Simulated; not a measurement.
# A point defect in GaAs

All numbers below come from an electronic-structure code, DFT PBEsol, scalar-relativistic, plane waves, PAW. Run with 420 eV cutoff, 3×3×3 k-mesh, Gaussian smearing of 0.02 eV, collinear spin in charge 0 alone.

Host crystal, relaxed:

```xyz
2
Lattice="0.0000 2.8290 2.8290 2.8290 0.0000 2.8290 2.8290 2.8290 0.0000" Properties=species:S:1:pos:R:3 pbc="T T T"
Ga    0.0000    0.0000    0.0000
As    4.2435    4.2435    4.2435
```

Supercell of 32 atoms, rows in host cell vectors: -1 -1 3; -1 -1 -1; 3 -1 -1. Atoms relax at the host's cell from a start displaced at random by 0.06 Å near the defect, so other minima may exist. The cell is small, so energies carry finite-size errors of tenths of an eV. The host's Kohn–Sham gap is 0.43 eV. Atoms are taken from and returned to the elements' standard states. Charged cells are corrected for image charges with the computed static dielectric tensor (mean 16.2) and aligned with the host's potential at far atoms (alignment terms reach 0.06 eV; the program doubts the alignment in some charges, where it is up to 0.06 eV). No band-filling term is added, and the Fermi level counts from the host's valence band top.

Starting moments were lost in some runs.

The defect is a foreign atom on a Ga site at (0.000, 0.000, 0.000) of the host cell.

| charge | E_f at the valence band top (eV) | over the neutral state (eV) | moment (μB) | largest move (Å) | atoms near the site |
| --- | --- | --- | --- | --- | --- |
| +1 | 0.44 | -0.91 | 0.00 | 0.05 | 4 As at 2.40 Å |
| 0 | 1.35 | 0.00 | 0.00 | 0.05 | 4 As at 2.40 Å |

Among the charges computed the stable one is +1 at the valence band top and stays so across the gap. In charge 0 the extra carrier would gain by moving to a band edge of the host, so it isn't bound in the gap. In charge 0 the cell has partly filled bands: a level of the defect may be part filled, the carrier may sit in the host's bands, or levels may cross between the k points, so transitions that involve it are doubtful.

(1) Which element is it? Judge by the nearest distance in charge 0 and covalent radii.
A. Tl
B. Ru
C. Zr
D. B
E. Si

## Answers

(1) E. The nearest neighbour is As at 2.40 Å, and the summed covalent radii with As are 2.03 Å for B, 2.65 Å for Ru, 2.30 Å for Si, 2.64 Å for Tl, 2.94 Å for Zr, so Si fits best. Bonds can miss such sums by a tenth of an ångström or more.

Cost: 3 runs of about 110 core-minutes in all, on Intel Xeon Processor @ 2.70GHz (shared hosts).